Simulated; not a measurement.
# GaAs (F-43m): further runs

One crystal, GaAs, is run at these levels: r2SCANh, r2SCAN, HISS; tasks: electron localisation function, single point.

Everything below comes from runs of the program. Logs are shortened: lines on timing, memory, paths and dates and some standing lists are left out, and cuts for length are marked.

**Measured values to compare with.**

From “Evidence of valence band perturbations in GaAsN/GaAs(001): A combined variable-angle spectroscopic ellipsometry and modulated photoreflectance investigation”, 2008, arxiv:0805.2212, for a bulk crystal of GaAs at 300 K: band gap 1.418 ± 0.005 eV (direct); band gap 1.412 ± 0.01 eV (direct).

The results are compared with them further down.

### 1 The structure

Symmetry: F-43m, No. 216, cubic system. Conventional cell: a = 5.654 Å, b = 5.654 Å, c = 5.654 Å, α = 90.00°, β = 90.00°, γ = 90.00°. As (site symmetry -43m) is surrounded by 4 Ga at 2.45 Å. Ga (site symmetry -43m) has 4 As at 2.45 Å as nearest neighbours.

### 2 Electron localisation function, r2SCANh

input.yaml

```yaml
crystal:
  lattice:
    - [0.0, 2.82685, 2.82685]
    - [2.82685, 0.0, 2.82685]
    - [2.82685, 2.82685, 0.0]
  atoms:
    - { symbol: As, position: [0.75, 0.75, 0.75] }
    - { symbol: Ga, position: [0.0, 0.0, 0.0] }
hamiltonian:
  xc: r2scanh
  pseudopotentials: { kind: paw }
kpoints:
  mp_grid: { grid: [5, 5, 5] }
scf:
  occupations: { method: fermi_dirac, width: 0.025 }
  lower_state_search: light
output:
  forces: true
  stress: true
  eigenvalues: true
  write_density: true
  write_potential: true
  elf: true
  volumetric_format: npy
basis:
  ecutwfc: "600 eV"
```

Potentials or basis: built-in PAW.

Started as:

```console
$ dft run input.yaml --threads 1 --pin off --max-ram 2560MiB --backend cpu --events-out ev --progress --plain --runs-dir out
```

The program printed:

```text
Warning: output.stress: scf.convergence.dr2_threshold = 1e-7 eV (the SCF's general default) is looser than the 2e-10 eV advised for a printed stress (1e-10 eV for each atom of the cell: 2). What an SCF threshold leaves in a stress goes as its square root, and in the free energy as the threshold itself, and one threshold admits the most on a small cell: of the crystals measured, under no hybrid functional and no lock of the moments, on runs that ended without the residual-converged pass, on stresses that held no estimate of that error, the worst erred by over 100 MPa in a component at 1e-7 eV an atom and by under 5 at 1e-10. Set scf.convergence.dr2_threshold to 2e-10 eV or tighter. The threshold is an SCF's pass mark: one that does not reach it within its budget of iterations ends unconverged, or closes short of it on a stop that the run arms, and scf.convergence.dr2_threshold's page says what that costs each kind of run
Warning: output.stress: scf.exx.energy_threshold = 1e-6 eV is looser than the 2e-8 eV advised for a stress under a hybrid functional (1e-8 eV for each atom of the cell: 2). Every SCF of the exchange loop can meet its threshold on dr2 while the loop round them stops early: no threshold on dr2 bounds what that leaves in the stress. Set scf.exx.energy_threshold to 2e-8 eV or tighter. The threshold is the loop's pass mark: a loop that does not reach it within its budget of cycles ends unconverged, and scf.exx.energy_threshold's page has the law
Warning: RAYON_NUM_THREADS=1 ignored (pool sized by the plan → 1); use --threads N
Engine: dft, aarch64-unknown-linux-gnu
Pseudopotentials: kind: paw
Pseudopotential: As, paw, valence charge 15, recommended cutoff 500 eV (meta_gga), As.paw
Pseudopotential: Ga, paw, valence charge 13, recommended cutoff 500 eV (meta_gga), Ga.paw
Functional definition: r2SCANh
  parameter a = 0.1
  parameter k0 = 0.174
  parameter k1 = 0.065
  parameter a1 = 4.9479
  exchange = (1 - a)*r2scan_x(k0 = k0, k1 = k1, a1 = a1) + a*exact_x
  correlation = r2scan_c
Crystal: 2 atoms, lattice volume = 45.179 Å³
Basis set: ecut = 600 eV, 1459 PW (Γ), exchange–correlation on 128×128×128 points (64 copies of the dense FFT grid, shifted against one another)
Bands: 18, of which v1, the nominal top of the filled ones, is band 14 counted from 1 (13 counted from 0)
Symmetry: 24 space group operations
Space group: F-43m (ITA 216), of the structure as read, at distance tolerance 3.6e-5 Å
k-points: 10 of 125 (time reversal used)
Non-local potential: As, projectors of the file, l = 0: 2, l = 1: 2, l = 2: 3, l = 3: 1
Non-local potential: Ga, projectors of the file, l = 0: 2, l = 1: 2, l = 2: 3, l = 3: 1
PAW form: soft (Blöchl's): semilocal exchange-correlation on the pseudo side does not see the compensation charge
PAW frozen core: As, regenerated for the run's functional, and the local potential with it (the file was generated under x = pbe(κ = 0.804, μ = 0.2195149727645171), c = pbe(β = 0.06672455060314922))
PAW frozen core: Ga, regenerated for the run's functional, and the local potential with it (the file was generated under x = pbe(κ = 0.804, μ = 0.2195149727645171), c = pbe(β = 0.06672455060314922))
PAW one-centre angular grid: As, 590 points (default); XC on 160 Gauss nodes
PAW one-centre angular grid: Ga, 590 points (default); XC on 160 Gauss nodes
Initial density: superposition of atomic densities (neutral atoms: chi_scale 0, normalization atom), corrected by the library's trained network
Initial wavefunctions: pseudopotential atomic-orbital guess
Functional: x = r2scan, c = r2scan; τ floored in thin density (d = 2e-4 eV/Å³), warm-up for x = 0.9 r2scan + 0.1 exact, c = r2scan; τ floored in thin density (d = 2e-4 eV/Å³)
SCF iter   1: F=—  HF=-8655.693471 eV  |F-HF|=—  |Δ(HF+E_count)|=         —  Δρ=8.38e-3  dr2=1.16e-2  dr2_τ=4.74e-3  ethr=1.77e-3  ⟨swp⟩=6.0  Hψ=716  notcnv=0
preconditioner: auto → none  [insulator: Δε(μ)=0.950 eV  Ē_g=16.360 eV  σ=0.025 eV  W_gap=1.00  n_scr=14 (ndim 8)  ℏωp=23.4 eV  f_vac=0.089  D(μ)=0.00/eV (n_scr^D=0)]
SCF iter   2: F=—  HF=-8655.704701 eV  |F-HF|=—  |Δ(HF+E_count)|=   1.12e-2  Δρ=2.06e-3  dr2=1.40e-3  dr2_τ=3.12e-5  ethr=4.13e-5  ⟨swp⟩=4.2  Hψ=602  notcnv=0
SCF iter   3: F=—  HF=-8655.704757 eV  |F-HF|=—  |Δ(HF+E_count)|=   5.53e-5  Δρ=1.72e-3  dr2=4.52e-4  dr2_τ=4.70e-6  ethr=5.00e-6  ⟨swp⟩=4.0  Hψ=498  notcnv=0
SCF iter   4: F=—  HF=-8655.704952 eV  |F-HF|=—  |Δ(HF+E_count)|=   1.95e-4  Δρ=5.66e-4  dr2=8.18e-5  dr2_τ=7.94e-7  ethr=1.61e-6  ⟨swp⟩=2.9  Hψ=334  notcnv=0
iter 5 solved again at ethr=3.16e-9 eV; its pass at ethr=2.92e-7 eV (dr2=8.84e-7 eV) is discarded
SCF iter   5: F=-8655.704941 eV  HF=-8655.704944 eV  |F-HF|=2.60e-6  |Δ(HF+E_count)|=   7.89e-6  Δρ=5.76e-5  dr2=8.32e-7  dr2_τ=2.29e-8  ethr=3.16e-9  ⟨swp⟩=4.0  Hψ=888  notcnv=0
SCF 1 stopped early in 5 iterations: F = -8655.704941 eV  dr2 = 8.32e-7
Initial density: handed on by an earlier stage of this run
Initial wavefunctions: those handed on with the density
Functional: x = 0.9 r2scan + 0.1 exact, c = r2scan; τ floored in thin density (d = 2e-4 eV/Å³)
Frozen-core exchange: fock
SCF iter   1: F=—  HF=-8654.931652 eV  |F-HF|=—  |Δ(HF+E_count)|=         —  Δρ=3.96e-3  dr2=2.77e-3  dr2_τ=1.88e-5  ethr=2.97e-8  ⟨swp⟩=6.8  Hψ=943  notcnv=0
preconditioner: auto → none  [insulator: Δε(μ)=1.498 eV  Ē_g=17.515 eV  σ=0.025 eV  W_gap=1.00  n_scr=14 (ndim 8)  ℏωp=23.4 eV  f_vac=0.087  D(μ)=0.00/eV (n_scr^D=0)]
SCF iter   2: F=—  HF=-8654.930421 eV  |F-HF|=—  |Δ(HF+E_count)|=   1.23e-3  Δρ=5.45e-4  dr2=1.35e-4  dr2_τ=7.92e-7  ethr=2.97e-8  ⟨swp⟩=4.0  Hψ=642  notcnv=0
SCF iter   3: F=—  HF=-8654.930953 eV  |F-HF|=—  |Δ(HF+E_count)|=   5.32e-4  Δρ=2.68e-4  dr2=1.44e-5  dr2_τ=2.40e-7  ethr=2.97e-8  ⟨swp⟩=4.1  Hψ=621  notcnv=0
SCF iter   4: F=—  HF=-8654.930958 eV  |F-HF|=—  |Δ(HF+E_count)|=   4.61e-6  Δρ=5.83e-5  dr2=2.24e-6  dr2_τ=1.61e-8  ethr=2.97e-8  ⟨swp⟩=3.0  Hψ=460  notcnv=0
SCF iter   5: F=—  HF=-8654.930958 eV  |F-HF|=—  |Δ(HF+E_count)|=   1.67e-7  Δρ=1.82e-5  dr2=5.41e-7  dr2_τ=7.58e-10  ethr=6.61e-9  ⟨swp⟩=4.0  Hψ=426  notcnv=0
SCF iter   6: F=-8654.930962 eV  HF=-8654.930962 eV  |F-HF|=1.47e-7  |Δ(HF+E_count)|=   3.99e-6  Δρ=2.36e-5  dr2=2.71e-7  dr2_τ=2.06e-9  ethr=3.10e-10  ⟨swp⟩=4.5  Hψ=560  notcnv=0
SCF 2 stopped early in 6 iterations: F = -8654.930962 eV  dr2 = 2.71e-7
hybrid outer 1: dexx = +5.207e-4 eV, tail = 1.42e-6 eV
Frozen-core exchange: fock
SCF iter   1: F=—  HF=-8654.930958 eV  |F-HF|=—  |Δ(HF+E_count)|=         —  Δρ=8.41e-6  dr2=2.71e-8  dr2_τ=4.91e-10  ethr=2.53e-8  ⟨swp⟩=3.8  Hψ=401  notcnv=0
preconditioner: auto → none  [insulator: Δε(μ)=1.525 eV  Ē_g=17.466 eV  σ=0.025 eV  W_gap=1.00  n_scr=14 (ndim 8)  ℏωp=23.4 eV  f_vac=0.087  D(μ)=0.00/eV (n_scr^D=0)]
SCF iter   2: F=-8654.930958 eV  HF=-8654.930958 eV  |F-HF|=1.32e-9  |Δ(HF+E_count)|=   3.04e-8  Δρ=4.31e-6  dr2=7.85e-9  dr2_τ=1.38e-10  ethr=8.84e-11  ⟨swp⟩=4.0  Hψ=584  notcnv=0
SCF 3 converged in 2 iterations: F = -8654.930958 eV  dr2 = 7.85e-9
  Residual-converged pass: ⟨swp⟩=2.4  Hψ=317  notcnv=0  max |occ|·‖R‖ = 1.9e-6 eV (tolerance 2.4e-6 eV)  dr2=7.85e-9  dr2_τ=1.37e-10  dr2_onsite=1.27e-9  max |Δocc| = 3.3e-23
hybrid outer 2: dexx = +1.373e-8 eV, tail = 1.86e-8 eV, Δε = 6.16e-4 eV (about 1.08e-4 eV left of the loop's levels)
hybrid SCF converged: 2 outer / 8 inner (+5 warm-up), last move |dexx| = 1.37e-8 eV, tail = 1.86e-8 eV
Stability not checked: this state was not tested for a lower state beside it, because the functional holds exact exchange (a hybrid, or Hartree-Fock), whose exchange loop this test does not read (fock_operator; see scf.lower_state_search)
Free energy (F): -8654.930958 eV
Frozen-core exchange: fock
Harris-Foulkes:  -8654.930958 eV  (|F-HF|=1.32e-9)
Internal energy: -8654.930958 eV  (E = F + TS)
E sigma→0 (E₀):  -8654.930958 eV
Fermi energy:    8.477010 eV
--- Per-component energies (eV) ---
  E_band       = -363.244933
  E_kinetic    = 218.145452
  E_local      = -3921.422965  (includes V_loc(G=0)·N_el)
  E_nonlocal   = -242.099706
  E_hartree    = 1979.953672
  E_xc         = -124.252362
  E_vxc        = -129.992689  (∫ρ·V_xc dr)
  E_exx        = -48.379190  (= α·E_x^exact, valence–valence)
  E_paw        = -3816.035848  (= ΣΔE_a)
  E_vpaw       = -157.400071  (= ΣTr[D̂ρ^β])
  E_aug_tail   = -0.000003  (compensation charges beyond the density's cutoff)
  E_vtau       = 6.374509  (kinetic-family band-sum trace: ∫τ·v_τ [+ j·A + Jᵃ·Aᵃ] dr)
  E_ewald      = -2698.727786
  E_core_change = -2.112220  (= ΣΔE_core)
  E_smearing   = -0.000000  (= −TS)
  E_closure    = -0.000000  (closes the sum)
  Σ components = -8654.930958   (vs F -8654.930958, Δ=-1.82e-12)
--- Forces (eV/Å), atoms counted from 1 ---
  atom   1  As     0.00000000    -0.00000000    -0.00000000
  atom   2  Ga    -0.00000000     0.00000000    -0.00000000
  max |Σ_I F_I| component: 2.71e-16 eV/Å
--- Stress (GPa, compression-positive) ---
        0.085460       0.000000      -0.000000
        0.000000       0.085460       0.000000
       -0.000000       0.000000       0.085460
  P = ⅓ Tr σ = 0.0855 GPa (0.855 kbar)
--- Band table (eV; the first three rows and the last of 10) ---
  k-point 0: bands = ["-29.4109", "-29.4109", "-29.4109", "-29.3981", "-29.3981", "-8.6057", "-8.6057", "-8.6057", "-8.5181", "-8.5181", "-5.9791", "7.7008", "7.7008", "7.7008", "9.2257", "12.2766", "12.2766", "12.2766"]
  k-point 1: bands = ["-29.4107", "-29.4105", "-29.4105", "-29.3980", "-29.3980", "-8.6323", "-8.5974", "-8.5974", "-8.5182", "-8.5182", "-5.4914", "4.2990", "7.1687", "7.1687", "10.1789", "13.0215", "13.0215", "13.8862"]
  k-point 2: bands = ["-29.4105", "-29.4100", "-29.4100", "-29.3978", "-29.3978", "-8.6707", "-8.5866", "-8.5866", "-8.5158", "-8.5158", "-4.3646", "1.1720", "6.5588", "6.5588", "9.6425", "13.2733", "13.2733", "16.5295"]
  k-point 9: bands = ["-29.4107", "-29.4098", "-29.4091", "-29.3982", "-29.3974", "-8.6928", "-8.5742", "-8.5638", "-8.5292", "-8.5134", "-3.5144", "0.9474", "3.8698", "4.8690", "12.4656", "12.8674", "13.7916", "17.0958"]
```

Wall time 52 s (1 thread of Arm Neoverse V1, shared host); peak memory 1.5 GiB.

What came out:

```yaml
Free_energy: -8654.9310 eV
Pressure: 0.1 GPa
Band_gap_on_the_k_mesh: 1.52 eV, direct
```

Caveat: odd divisions of the mesh miss points on the zone boundary, where band edges often lie, so the gap on the mesh can be too wide; the PAW data sets come from PBE, with cores solved anew for the run's functional, which leaves a small shift of forces and pressure; the thresholds are loose for stress. A k mesh can miss the band edges.

[end of part 1 of 2]
